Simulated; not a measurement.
From input file to script: CaMg₅, space group R32.

```yaml
crystal:
  lattice:
    - [2.829684, 1.633719, 5.618778]
    - [-2.829684, 1.633719, 5.618778]
    - [0.0, -3.267438, 5.618778]
  atoms:
    - { symbol: Ca, position: [0.5, 0.5, 0.5] }
    - { symbol: Mg, position: [0.328824, 0.0, 0.671176] }
    - { symbol: Mg, position: [0.165883, 0.165883, 0.165883] }
    - { symbol: Mg, position: [0.671176, 0.328824, 0.0] }
    - { symbol: Mg, position: [0.0, 0.671176, 0.328824] }
    - { symbol: Mg, position: [0.834117, 0.834117, 0.834117] }
kpoints:
  mp_grid: { grid: [5, 5, 5] }
hamiltonian:
  xc: lda
  pseudopotentials: { kind: paw }
scf:
  occupations: { method: gaussian, width: 0.15 }
output:
  write_potential: true
  bader: true
```

On the command line:
```console
$ dft run input.yaml --threads 1 --pin off --max-ram 3072MiB --backend cpu --events-out ev --progress --plain --runs-dir out
Engine: dft, x86_64-unknown-linux-gnu
Pseudopotentials: kind: paw
Pseudopotential: Ca, paw, valence charge 10, recommended cutoff 420 eV (normal), Ca.paw
Pseudopotential: Mg, paw, valence charge 10, recommended cutoff 420 eV (normal), Mg.paw
Functional definition: SPW92
  exchange = slater_x
  correlation = pw_c
Crystal: 6 atoms, lattice volume = 155.851 Å³
Basis set: ecut = 420 eV, 3061 PW (Γ)
Bands: 36, of which v1, the nominal top of the filled ones, is band 30 counted from 1 (29 counted from 0)
Symmetry: 6 space group operations
Space group: R32 (ITA 155), of the structure as read, at distance tolerance 5.4e-5 Å
k-points: 19 of 125 (time reversal used)
Non-local potential: Ca, projectors of the file, l = 0: 3, l = 1: 2, l = 2: 2
Non-local potential: Mg, projectors of the file, l = 0: 3, l = 1: 2, l = 2: 1
PAW form: soft (Blöchl's): semilocal exchange-correlation on the pseudo side does not see the compensation charge
PAW frozen core: Ca, regenerated for the run's functional, and the local potential with it (the file was generated under x = pbe(κ = 0.804, μ = 0.2195149727645171), c = pbe(β = 0.06672455060314922))
PAW frozen core: Mg, regenerated for the run's functional, and the local potential with it (the file was generated under x = pbe(κ = 0.804, μ = 0.2195149727645171), c = pbe(β = 0.06672455060314922))
PAW one-centre angular grid: Ca, 110 points (default); XC on 64 Gauss nodes
PAW one-centre angular grid: Mg, 110 points (default); XC on 64 Gauss nodes
Initial density: superposition of atomic densities (neutral atoms: chi_scale 0, normalization atom), corrected by the library's trained network
Initial wavefunctions: pseudopotential atomic-orbital guess
Functional: x = slater, c = lda
SCF iter   1: F=—  HF=-11280.593451 eV  |F-HF|=—  |Δ(HF+E_count)|=         —  Δρ=5.74e-3  dr2=2.24e-2  ethr=1.77e-3  ⟨swp⟩=8.4  Hψ=3033  notcnv=0
preconditioner: auto → Kerker (q_TF=auto, 2.327 Å⁻¹)  [metal: Δε(μ)=0.038 eV  Ē_g=3.964 eV  σ=0.150 eV  W_gap=0.14  n_scr=34 (ndim 8)  ℏωp=10.3 eV  f_vac=0.000  D(μ)=3.76/eV (n_scr^D=20)]
SCF iter   2: F=—  HF=-11280.576553 eV  |F-HF|=—  |Δ(HF+E_count)|=   1.69e-2  Δρ=2.39e-3  dr2=5.91e-3  ethr=3.73e-5  ⟨swp⟩=2.0  Hψ=1311  notcnv=0
SCF iter   3: F=—  HF=-11280.575421 eV  |F-HF|=—  |Δ(HF+E_count)|=   1.13e-3  Δρ=8.00e-4  dr2=1.30e-3  ethr=9.85e-6  ⟨swp⟩=2.0  Hψ=968  notcnv=0
SCF iter   4: F=—  HF=-11280.575284 eV  |F-HF|=—  |Δ(HF+E_count)|=   1.36e-4  Δρ=1.40e-4  dr2=4.59e-5  ethr=2.17e-6  ⟨swp⟩=2.0  Hψ=744  notcnv=0
SCF iter   5: F=—  HF=-11280.575311 eV  |F-HF|=—  |Δ(HF+E_count)|=   2.67e-5  Δρ=4.33e-5  dr2=3.32e-6  ethr=7.65e-8  ⟨swp⟩=2.0  Hψ=851  notcnv=0
SCF iter   6: F=—  HF=-11280.575311 eV  |F-HF|=—  |Δ(HF+E_count)|=   5.78e-7  Δρ=7.90e-6  dr2=1.96e-7  ethr=5.54e-9  ⟨swp⟩=2.4  Hψ=1047  notcnv=0
SCF iter   7: F=-11280.575311 eV  HF=-11280.575311 eV  |F-HF|=5.34e-9  |Δ(HF+E_count)|=   3.74e-8  Δρ=2.15e-6  dr2=1.37e-8  ethr=1.67e-10  ⟨swp⟩=6.5  Hψ=1978  notcnv=0
SCF 1 converged in 7 iterations: F = -11280.575311 eV  dr2 = 1.37e-8
  greatest PAW one-centre occupation: 1.000 electrons in one spin orbital (limit 2), on the Mg atom at site 5 (counted from 0), in its partial waves of l = 1
SCF converged after 7 iterations
Free energy (F): -11280.575311 eV
Harris-Foulkes:  -11280.575311 eV  (|F-HF|=5.34e-9)
Internal energy: -11280.532719 eV  (E = F + TS)
E sigma→0 (E₀):  -11280.554015 eV
Entropy (-TS):   -0.042591 eV (-7.099 meV/atom)
Fermi energy:    5.258493 eV
--- Per-component energies (eV) ---
  E_band       = -1967.318190
  E_kinetic    = 651.567991
  E_local      = -9043.486422  (includes V_loc(G=0)·N_el)
  E_nonlocal   = 551.213411
  E_hartree    = 3218.503990
  E_xc         = -274.215141
  E_vxc        = -350.679138  (∫ρ·V_xc dr)
  E_paw        = -2174.283449  (= ΣΔE_a)
  E_vpaw       = -212.942180  (= ΣTr[D̂ρ^β])
  E_aug_tail   = -0.000003  (compensation charges beyond the density's cutoff)
  E_ewald      = -4210.868660
  E_core_change = 1.035563  (= ΣΔE_core)
  E_smearing   = -0.042591  (= −TS)
  E_closure    = 0.000000  (closes the sum)
  Σ components = -11280.575311   (vs F -11280.575311, Δ=0.00e0)
--- Band table (eV; the first three rows and the last of 19) ---
  k-point 0: bands = ["-70.1768", "-70.1752", "-70.1752", "-70.0429", "-70.0418", "-37.6077", "-37.6066", "-37.6058", "-37.6058", "-37.6038", "-37.6036", "-37.6036", "-37.5926", "-37.5926", "-37.4731", "-37.4731", "-37.4712", "-37.4698", "-37.4644", "-37.4644", "-35.7591", "-17.0538", "-17.0538", "-17.0315", "-0.9774", "3.3508", "3.7926", "4.7387", "4.7387", "5.5025", "5.5139", "5.7431", "5.7431", "6.0837", "6.0837", "7.3242"]
  k-point 1: bands = ["-70.1766", "-70.1753", "-70.1753", "-70.0428", "-70.0419", "-37.6097", "-37.6076", "-37.6061", "-37.6039", "-37.6038", "-37.6023", "-37.6005", "-37.5949", "-37.5932", "-37.4733", "-37.4725", "-37.4711", "-37.4700", "-37.4651", "-37.4642", "-35.7590", "-17.0547", "-17.0540", "-17.0315", "-0.6974", "3.0668", "3.3647", "4.2735", "4.6150", "4.6619", "5.1869", "5.3099", "6.2176", "6.5724", "6.6598", "7.9266"]
  k-point 2: bands = ["-70.1762", "-70.1756", "-70.1753", "-70.0426", "-70.0421", "-37.6112", "-37.6061", "-37.6052", "-37.6044", "-37.6039", "-37.6002", "-37.5987", "-37.5972", "-37.5949", "-37.4736", "-37.4713", "-37.4709", "-37.4703", "-37.4664", "-37.4639", "-35.7588", "-17.0562", "-17.0542", "-17.0316", "0.1217", "1.4577", "3.3753", "4.0053", "4.4022", "4.5634", "4.8839", "5.1260", "5.8406", "7.0233", "7.2496", "8.6108"]
  k-point 18: bands = ["-70.1766", "-70.1753", "-70.1753", "-70.0428", "-70.0419", "-37.6097", "-37.6076", "-37.6058", "-37.6038", "-37.6038", "-37.6023", "-37.6005", "-37.5949", "-37.5932", "-37.4733", "-37.4725", "-37.4714", "-37.4700", "-37.4651", "-37.4642", "-35.7589", "-17.0548", "-17.0541", "-17.0322", "0.2717", "0.7096", "2.9543", "4.2059", "4.2754", "5.7314", "5.9733", "6.3054", "6.4941", "6.7144", "7.3063", "8.1730"]
--- Bader charges: 6 sites ---
  site symbol  charge [e]  shift [e]
     0     Ca      0.9361     0.0000
     1     Mg     -0.1007     0.0000
     2     Mg     -0.3171     0.0000
     3     Mg     -0.1006     0.0000
     4     Mg     -0.1006     0.0000
     5     Mg     -0.3171     0.0000
  estimated error of the sums over rays = 4.7e-4 e
```

`run_scf.py`
```python
"""Single point of CaMg5."""

import sys

import dft
import numpy as np

lattice = dft.Lattice.of(
    [2.829684, 1.633719, 5.618778],
    [-2.829684, 1.633719, 5.618778],
    [0.0, -3.267438, 5.618778],
)
sites = [
    ("Ca", [0.5, 0.5, 0.5]),
    ("Mg", [0.328824, 0.0, 0.671176]),
    ("Mg", [0.165883, 0.165883, 0.165883]),
    ("Mg", [0.671176, 0.328824, 0.0]),
    ("Mg", [0.0, 0.671176, 0.328824]),
    ("Mg", [0.834117, 0.834117, 0.834117]),
]
cell = dft.Crystal(lattice=lattice)
for symbol, position in sites:
    cell = cell.atom(symbol, position)

# settings of the run
base = (
    cell.calculation()
    .kpoints(5, 5, 5)
    .occupations("gaussian", width=0.15)
    .pseudopotentials("paw")
    .functional("lda")
    .potential()
    .bader_charges()
)
try:
    outcome = base.run()
except dft.NonConvergedError as error:
    sys.exit(f"no convergence: {error}")
except dft.RefusalError as error:
    sys.exit(f"input refused: {error}")
report = outcome.report

for key in ("converged", "n_iterations", "n_electrons", "n_kpoints", "n_pw", "n_symmetry_ops", "free_energy_ev", "fermi_energy_ev"):
    print(f"{key:18s} {report[key]}")

used = report["setup"]
print("cutoffs (eV):", used["ecut_ev"], used["ecutrho_ev"], " FFT grid:", used["fft_dense"])
print("cell volume {:.3f} A^3, {} symmetry operations".format(used["cell_volume_ang3"], used["n_sym_ops"]))

v = outcome.potential()
line = v.v_es_ev.mean(axis=(0, 1))
print("planar mean of the electrostatic potential along the third grid axis (eV):")
print(np.round(line[:: max(len(line) // 12, 1)], 3))

charges = outcome.bader_charges()
for atom in charges.atoms:
    print(f"Bader charge {atom.symbol:2s} {atom.partial_charge_e:+.3f} e")
```

`python run_scf.py` gives:
```text
DeckWarning: basis.ecutwfc = 420 eV, auto-derived from the records' recommended cutoffs: set by Ca (normal level)
converged          True
n_iterations       7
n_electrons        60.0
n_kpoints          19
n_pw               3061
n_symmetry_ops     6
free_energy_ev     -11280.575310539849
fermi_energy_ev    5.258492727397631
cutoffs (eV): 420.0 1680.0  FFT grid: [45, 45, 45]
cell volume 155.851 A^3, 6 symmetry operations
planar mean of the electrostatic potential along the third grid axis (eV):
[1.98  2.007 1.852 1.679 1.541 1.233 1.135 1.224 1.224 1.135 1.233 1.541
 1.679 1.852 2.007]
Bader charge Ca +0.936 e
Bader charge Mg -0.101 e
Bader charge Mg -0.317 e
Bader charge Mg -0.101 e
Bader charge Mg -0.101 e
Bader charge Mg -0.317 e
```
(Warnings from the package without file and line.)

Caveats:
- Total energies depend on the potentials; only differences at equal settings carry meaning. A total without «per atom» is that of the cell as typed.
- For a metal this k-point mesh is coarse: on a finer one energies can move by several to tens of meV an atom and pressures by half a GPa or more, differences at one mesh by less.
- An absolute Fermi energy rests on an arbitrary zero of the periodic potential and has no direct meaning.
- The structure comes from a database of computed cells and needn't be a stable or known phase.

(Lines on the test bed's own set-up are left out of the output.)

Timing: 3 timed runs behind this (inputs of 6 atoms) took 36 to 37 s of wall time each, on one thread (processor not recorded). The program was a development build.
